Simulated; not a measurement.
# TaC (Fm-3m): notebook

Runs on TaC. Level: LDA. Tasks: single point, equation of state.

Everything below comes from runs of the program. Logs are shortened: lines on timing, memory, paths and dates and some standing lists are left out, and cuts for length are marked.

## 1. The structure

Symmetry: Fm-3m, No. 225, cubic system. Conventional cell: a = 4.446 Å, b = 4.446 Å, c = 4.446 Å, α = 90.00°, β = 90.00°, γ = 90.00°. Ta (site symmetry m-3m) has 6 C at 2.22 Å as nearest neighbours. C (site symmetry m-3m) is surrounded by 6 Ta at 2.22 Å.

## 2. Single point, LDA, 10.33 Å³/atom (volume scaled by 0.94)

Contents of input.yaml:

```yaml
crystal:
  lattice:
    - [0.0, 2.1776199197, 2.1776199197]
    - [2.1776199197, 0.0, 2.1776199197]
    - [2.1776199197, 2.1776199197, 0.0]
  atoms:
    - { symbol: Ta, position: [0.0, 0.0, 0.0] }
    - { symbol: C, position: [0.5, 0.5, 0.5] }
kpoints:
  mp_grid: { grid: [10, 10, 10] }
scf:
  occupations: { method: fermi_dirac, width: 0.05 }
hamiltonian:
  xc: lda
  pseudopotentials: { kind: all_electron, lapw: { basis_error: 0.001 } }
output:
  forces: true
  stress: true
  eigenvalues: true
```

Potentials or basis: all-electron LAPW, scalar-relativistic.

Command:

```
$ dft run input.yaml --threads 1 --pin off --max-ram 3072MiB --backend cpu --events-out ev --progress --plain --runs-dir out
```

Log:

```text
Warning: RAYON_NUM_THREADS=1 ignored (pool sized by the plan → 1); use --threads N
LAPW: plane waves up to 9.531 Å⁻¹, error target 1.0e-3 eV per atom; small_component_spin mean_spin; C in spheres of 0.891 Å, 6 of its electrons in bands, Dirac shells []; Ta in spheres of 1.287 Å, 43 of its electrons in bands, Dirac shells [] (how accurate: hamiltonian.pseudopotentials.lapw.basis_error, Limitations)
Engine: dft, x86_64-unknown-linux-gnu
Pseudopotentials: kind: all_electron
Pseudopotential: Ta, LAPW, valence charge 43, lapw/all_electron/scalar/gaussian/Ta, Koelling and Harmon's equation, gaussian nucleus
Pseudopotential: C, LAPW, valence charge 6, lapw/all_electron/scalar/gaussian/C, Koelling and Harmon's equation, gaussian nucleus
Functional definition: SPW92
  exchange = slater_x
  correlation = pw_c
Crystal: 2 atoms, lattice volume = 20.653 Å³
Basis set: ecut = 346.101187647948 eV, 307 PW (Γ), exchange–correlation at level 2
Bands: 30, of which v1, the nominal top of the filled ones, is band 25 counted from 1 (24 counted from 0)
Symmetry: 48 space group operations
Space group: Fm-3m (ITA 225), of the structure as read, at distance tolerance 2.7e-5 Å
k-points: 47 of 1000
Non-local potential: Ta, projectors of the file, none
Non-local potential: C, projectors of the file, none
Initial density: superposition of atomic densities (chi_scale 0.1, normalization cell, long waves kept (reshape's long-wave potential 0.00 eV rms))
Initial wavefunctions: plane waves of lowest kinetic energy (no species holds an atomic orbital)
Functional: x = slater, c = lda
iter 1 solved again at ethr=1.15e-2 eV; its pass at ethr=1.00e-1 eV (dr2=5.61e0 eV) is discarded
SCF iter   1: F=—  HF=-425352.073554 eV  |F-HF|=—  |Δ(HF+E_count)|=         —  Δρ=1.48e-1  dr2=5.61e0  ethr=1.15e-2  ⟨swp⟩=2.0  Hψ=8648  notcnv=0
preconditioner: auto → Kerker (q_TF=auto, 3.151 Å⁻¹)  [metal: Δε(μ)=0.076 eV  Ē_g=23.681 eV  σ=0.050 eV  W_gap=0.36  n_scr=14 (ndim 8)  ℏωp=44.0 eV  f_vac=0.000  D(μ)=0.45/eV (n_scr^D=0)]
iter 2 solved again at ethr=6.74e-4 eV; its pass at ethr=1.15e-2 eV (dr2=3.30e-1 eV) is discarded
SCF iter   2: F=—  HF=-425350.040359 eV  |F-HF|=—  |Δ(HF+E_count)|=    2.03e0  Δρ=3.64e-2  dr2=3.30e-1  ethr=6.74e-4  ⟨swp⟩=2.0  Hψ=7146  notcnv=0
preconditioner: auto → none  [insulator: Δε(μ)=0.149 eV  Ē_g=24.958 eV  σ=0.050 eV  W_gap=0.56  n_scr=14 (ndim 8)  ℏωp=44.0 eV  f_vac=0.000  D(μ)=0.28/eV (n_scr^D=0)  ε∞_Penn≈4.1]
SCF iter   3: F=—  HF=-425349.956159 eV  |F-HF|=—  |Δ(HF+E_count)|=         —  Δρ=1.19e-2  dr2=1.10e-2  ethr=6.74e-4  ⟨swp⟩=2.9  Hψ=4353  notcnv=0
the basis was enlarged: its passes take 121.9 KiB over the memory plan, 1 of 1 planned eigensolver slots
SCF iter   4: F=—  HF=-425349.951835 eV  |F-HF|=—  |Δ(HF+E_count)|=   4.32e-3  Δρ=4.02e-3  dr2=9.52e-4  ethr=2.25e-5  ⟨swp⟩=2.6  Hψ=4252  notcnv=0
SCF iter   5: F=—  HF=-425349.939497 eV  |F-HF|=—  |Δ(HF+E_count)|=   1.23e-2  Δρ=1.03e-3  dr2=1.26e-4  ethr=1.94e-6  ⟨swp⟩=3.0  Hψ=4298  notcnv=0
SCF iter   6: F=—  HF=-425349.939486 eV  |F-HF|=—  |Δ(HF+E_count)|=   1.03e-5  Δρ=2.00e-4  dr2=4.66e-6  ethr=2.57e-7  ⟨swp⟩=2.0  Hψ=4081  notcnv=0
SCF iter   7: F=—  HF=-425349.939474 eV  |F-HF|=—  |Δ(HF+E_count)|=   1.25e-5  Δρ=2.38e-5  dr2=9.87e-8  ethr=9.51e-9  ⟨swp⟩=3.0  Hψ=4250  notcnv=0
SCF iter   8: F=-425349.939474 eV  HF=-425349.939474 eV  |F-HF|=2.05e-8  |Δ(HF+E_count)|=   3.95e-7  Δρ=7.86e-6  dr2=1.30e-8  ethr=2.01e-10  ⟨swp⟩=3.0  Hψ=4294  notcnv=0
SCF 1 converged in 8 iterations: F = -425349.939474 eV  dr2 = 1.30e-8
SCF converged after 8 iterations
Free energy (F): -425349.939474 eV
Harris-Foulkes:  -425349.939474 eV  (|F-HF|=2.05e-8)
Internal energy: -425349.937459 eV  (E = F + TS)
E sigma→0 (E₀):  -425349.938466 eV
Entropy (-TS):   -0.002015 eV (-1.007 meV/atom)
Fermi energy:    26.543907 eV
--- Per-component energies (eV) ---
  E_band       = -4448.115217
  E_kinetic    = 474561.604483
  E_xc         = -8513.877134
  E_electrostatic = -891397.664808  (all electrons and nuclei)
  E_smearing   = -0.002015  (= −TS)
  E_closure    = 0.000000  (closes the sum)
  E_atoms      = -425327.659386  (free atoms, spherical and without spin; not in F)
  Σ components = -425349.939474   (vs F -425349.939474, Δ=0.00e0)
  Basis errors (estimates in eV, not in F): energy 3.7e-4 per atom: plane waves 3.4e-4 (1.9e-4 summed), levels above the bands 3.6e-90, relativity 9.0e-9, radial functions 3.0e-5, core shells 3.8e-7; eigenvalues (radial functions only) 4.4e-6; not estimated: angular momenta, meshes, grids; target (lapw.basis_error) 1.0e-3; muffin-tin radii C 0.891 Å, Ta 1.287 Å
--- Forces (eV/Å), atoms counted from 1 ---
  atom   1  Ta    -0.00000000     0.00000000    -0.00000000
  atom   2  C      0.00000000     0.00000000     0.00000000
  max |Σ_I F_I| component: 1.15e-30 eV/Å
--- Stress (GPa, compression-positive) ---
       15.063231      -0.000000       0.000000
       -0.000000      15.063231      -0.000000
        0.000000      -0.000000      15.063231
  P = ⅓ Tr σ = 15.0632 GPa (150.632 kbar)
--- Band table (eV; the first three rows and the last of 47) ---
  k-point 0: bands = ["-368.2429", "-368.2429", "-368.2429", "-236.2122", "-190.3265", "-190.3265", "-190.3265", "-190.3230", "-190.3230", "-41.9023", "-8.1555", "-8.1555", "-8.1555", "6.3263", "6.3263", "6.3263", "6.3290", "6.3895", "6.3895", "6.3895", "11.5385", "25.1418", "25.1418", "25.1418", "26.1598", "26.1598", "26.1598", "27.3433", "27.3433", "34.1415"]
  k-point 1: bands = ["-368.2429", "-368.2429", "-368.2429", "-236.2122", "-190.3265", "-190.3265", "-190.3265", "-190.3230", "-190.3230", "-41.8962", "-8.2502", "-8.1646", "-8.1646", "6.3246", "6.3302", "6.3302", "6.3322", "6.3852", "6.3852", "6.3897", "11.8499", "23.9449", "24.4077", "24.4077", "25.7488", "25.7488", "26.8115", "29.0914", "29.0914", "34.6310"]
  k-point 2: bands = ["-368.2429", "-368.2429", "-368.2429", "-236.2122", "-190.3265", "-190.3265", "-190.3265", "-190.3230", "-190.3230", "-41.8799", "-8.4911", "-8.1885", "-8.1885", "6.3200", "6.3400", "6.3400", "6.3411", "6.3746", "6.3746", "6.3902", "12.7168", "22.1412", "22.9073", "22.9073", "26.5010", "26.5010", "27.4364", "31.5709", "31.5709", "35.6395"]
  k-point 46: bands = ["-368.2429", "-368.2429", "-368.2429", "-236.2122", "-190.3265", "-190.3265", "-190.3265", "-190.3230", "-190.3230", "-41.8154", "-8.8081", "-8.6538", "-8.4901", "6.3468", "6.3494", "6.3504", "6.3560", "6.3611", "6.3615", "6.3729", "14.5840", "21.3900", "21.4576", "21.6416", "27.3774", "29.3265", "31.1412", "31.9764", "33.9370", "39.3643"]
```

It took 6 s on 1 thread of Intel Xeon 6975P-C (Granite Rapids), shared host; peak memory 0.36 GiB.

What came out:

| Item | Value |
| --- | --- |
| Free energy | -425349.9395 eV |
| Pressure | 15.1 GPa |
| Band gap on the k mesh | none (metal or under the smearing width) |

## 3. Single point, LDA, 10.55 Å³/atom (volume scaled by 0.96)

input.yaml, as its differences from that of step 2:

```diff
@@ -2,5 +2,5 @@
   lattice:
-    - [0.0, 2.1776199197, 2.1776199197]
-    - [2.1776199197, 0.0, 2.1776199197]
-    - [2.1776199197, 2.1776199197, 0.0]
+    - [0.0, 2.1929557765, 2.1929557765]
+    - [2.1929557765, 0.0, 2.1929557765]
+    - [2.1929557765, 2.1929557765, 0.0]
   atoms:
```

Potentials or basis: all-electron LAPW, scalar-relativistic.

Command:

```
$ dft run input.yaml --threads 1 --pin off --max-ram 3072MiB --backend cpu --events-out ev --progress --plain --runs-dir out
```

It took 6.2 s on 1 thread of Intel Xeon 6975P-C (Granite Rapids), shared host; peak memory 0.36 GiB.

It converged, with:

- Free energy: -425349.9690 eV
- Pressure: 6.6 GPa
- Band gap on the k mesh: none (metal or under the smearing width)

## 4. Single point, LDA, 10.77 Å³/atom (volume scaled by 0.98)

input.yaml, as its differences from that of step 3:

```diff
@@ -2,5 +2,5 @@
   lattice:
-    - [0.0, 2.1929557765, 2.1929557765]
-    - [2.1929557765, 0.0, 2.1929557765]
-    - [2.1929557765, 2.1929557765, 0.0]
+    - [0.0, 2.2080800874, 2.2080800874]
+    - [2.2080800874, 0.0, 2.2080800874]
+    - [2.2080800874, 2.2080800874, 0.0]
   atoms:
```

Command:

```
$ dft run input.yaml --threads 1 --pin off --max-ram 3072MiB --backend cpu --events-out ev --progress --plain --runs-dir out
```

Run time: 6.2 s. Hardware: 1 thread of Intel Xeon 6975P-C (Granite Rapids), shared host; peak memory 0.36 GiB.

Results (log left out):

```yaml
Free_energy: -425349.9766 eV
Pressure: -0.9 GPa
Band_gap_on_the_k_mesh: none (metal or under the smearing width)
```

## 5. Single point, LDA, 10.99 Å³/atom

input.yaml, as its differences from that of step 4:

```diff
@@ -2,5 +2,5 @@
   lattice:
-    - [0.0, 2.2080800874, 2.2080800874]
-    - [2.2080800874, 0.0, 2.2080800874]
-    - [2.2080800874, 2.2080800874, 0.0]
+    - [0.0, 2.223, 2.223]
+    - [2.223, 0.0, 2.223]
+    - [2.223, 2.223, 0.0]
   atoms:
```

Command:

```
$ dft run input.yaml --threads 1 --pin off --max-ram 3072MiB --backend cpu --events-out ev --progress --plain --runs-dir out
```

It took 6.4 s on 1 thread of Intel Xeon 6975P-C (Granite Rapids), shared host; peak memory 0.36 GiB.

The run converged. Its results:

```yaml
Free_energy: -425349.9645 eV
Pressure: -7.8 GPa
Band_gap_on_the_k_mesh: none (metal or under the smearing width)
```

## 6. Single point, LDA, 11.21 Å³/atom (volume scaled by 1.02)

input.yaml, as its differences from that of step 5:

```diff
@@ -2,5 +2,5 @@
   lattice:
-    - [0.0, 2.223, 2.223]
-    - [2.223, 0.0, 2.223]
-    - [2.223, 2.223, 0.0]
+    - [0.0, 2.2377222834, 2.2377222834]
+    - [2.2377222834, 0.0, 2.2377222834]
+    - [2.2377222834, 2.2377222834, 0.0]
   atoms:
```

Potentials or basis: all-electron LAPW, scalar-relativistic.

Command:

```
$ dft run input.yaml --threads 1 --pin off --max-ram 3072MiB --backend cpu --events-out ev --progress --plain --runs-dir out
```

It took 6.1 s on 1 thread of Intel Xeon 6975P-C (Granite Rapids), shared host; peak memory 0.36 GiB.

The run converged. Its results:

```yaml
Free_energy: -425349.9346 eV
Pressure: -13.9 GPa
Band_gap_on_the_k_mesh: none (metal or under the smearing width)
```

## 7. Single point, LDA, 11.42 Å³/atom (volume scaled by 1.04)

input.yaml, as its differences from that of step 6:

```diff
@@ -2,5 +2,5 @@
   lattice:
-    - [0.0, 2.2377222834, 2.2377222834]
-    - [2.2377222834, 0.0, 2.2377222834]
-    - [2.2377222834, 2.2377222834, 0.0]
+    - [0.0, 2.2522533547, 2.2522533547]
+    - [2.2522533547, 0.0, 2.2522533547]
+    - [2.2522533547, 2.2522533547, 0.0]
   atoms:
```

Command:

```
$ dft run input.yaml --threads 1 --pin off --max-ram 3072MiB --backend cpu --events-out ev --progress --plain --runs-dir out
```

Wall time 6 s (1 thread of Intel Xeon 6975P-C (Granite Rapids), shared host); peak memory 0.36 GiB.

Results (log left out):

| Item | Value |
| --- | --- |
| Free energy | -425349.8888 eV |
| Pressure | -19.4 GPa |
| Band gap on the k mesh | none (metal or under the smearing width) |

## 8. Single point, LDA, 11.64 Å³/atom (volume scaled by 1.06)

input.yaml, as its differences from that of step 7:

```diff
@@ -2,5 +2,5 @@
   lattice:
-    - [0.0, 2.2522533547, 2.2522533547]
-    - [2.2522533547, 0.0, 2.2522533547]
-    - [2.2522533547, 2.2522533547, 0.0]
+    - [0.0, 2.2665993042, 2.2665993042]
+    - [2.2665993042, 0.0, 2.2665993042]
+    - [2.2665993042, 2.2665993042, 0.0]
   atoms:
```

Command:

```
$ dft run input.yaml --threads 1 --pin off --max-ram 3072MiB --backend cpu --events-out ev --progress --plain --runs-dir out
```

It took 6.7 s on 1 thread of Intel Xeon 6975P-C (Granite Rapids), shared host; peak memory 0.34 GiB.

It converged, with:

```
Free energy            : -425349.8286 eV
Pressure               : -24.4 GPa
Band gap on the k mesh : none (metal or under the smearing width)
```

## 9. Equation of state, LDA

Potentials or basis: all-electron LAPW, scalar-relativistic.

This step only gathers the single runs of the series.

Results:

```
Equilibrium volume                      : 10.74 Å³/atom
Bulk modulus                            : 356 GPa
Pressure derivative of the bulk modulus : 4.2
```

Energy against volume, from the lowest point:
```tsv
volume (Å³/atom)	energy (meV/atom)
10.326	18.58
10.546	3.81
10.766	0.00
10.985	6.06
11.205	21.00
11.425	43.93
11.645	74.04
```

Spin-orbit coupling is left out, which matters for the levels of Ta. Zero-point motion and thermal expansion aren't in these numbers.
